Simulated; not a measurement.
## Random displacements in BP

The calculation used an electronic-structure code, DFT r2SCAN, scalar-relativistic, plane waves, PAW. Cutoff 500 eV, Γ-centred 6×6×6 k-points, Gaussian smearing of 0.05 eV. No spin polarisation. Energies are free energies at this smearing, counted from the undisturbed cell; pressure is positive in compression.

The undisturbed cell (relaxed at this level):

```yaml
crystal:
  lattice:
    - [4.53653, 0.00000, 0.00000]
    - [0.00000, -4.53653, 0.00000]
    - [0.00000, 0.00000, -4.53653]
  atoms:
    - { symbol: B, position: [0.00000, 0.00000, 0.00000] }
    - { symbol: B, position: [0.50000, 0.50000, 0.00000] }
    - { symbol: B, position: [0.50000, 0.00000, 0.50000] }
    - { symbol: B, position: [0.00000, 0.50000, 0.50000] }
    - { symbol: P, position: [0.75000, 0.75000, 0.75000] }
    - { symbol: P, position: [0.25000, 0.25000, 0.75000] }
    - { symbol: P, position: [0.25000, 0.75000, 0.25000] }
    - { symbol: P, position: [0.75000, 0.25000, 0.25000] }
```

The atoms are displaced (Å, in the unstrained cell):

| atom | ux | uy | uz |
| --- | --- | --- | --- |
| B1 | -0.055 | 0.026 | -0.033 |
| B2 | 0.015 | -0.015 | -0.005 |
| B3 | -0.052 | 0.007 | 0.044 |
| B4 | 0.041 | -0.031 | 0.052 |
| P5 | 0.002 | -0.003 | -0.074 |
| P6 | 0.091 | -0.025 | -0.044 |
| P7 | -0.079 | 0.056 | 0.040 |
| P8 | 0.036 | -0.015 | 0.020 |

The cell is not strained.

(1) What are the energy change, the stress and the forces?

Answers

(1) ΔE = 74.7 meV/atom; stress (xx, yy, zz, yz, xz, xy; compression positive) (1.33, 1.95, 1.47, 0.38, 0.56, -1.80) GPa; gap on the mesh 0.73 eV.
```csv
atom,Fx (eV/Å),Fy,Fz
B1,1.34,-0.92,0.71
B2,0.24,0.20,-0.50
B3,0.95,0.12,-0.67
B4,-0.97,1.27,-2.29
P5,-0.39,-0.20,2.74
P6,-2.00,0.94,1.49
P7,1.91,-1.75,-0.36
P8,-1.07,0.33,-1.13
```

Cost: 1 run of about 1.7 core-minutes, on Intel Xeon Processor @ 2.50GHz (Skylake/Cascade Lake) (shared hosts).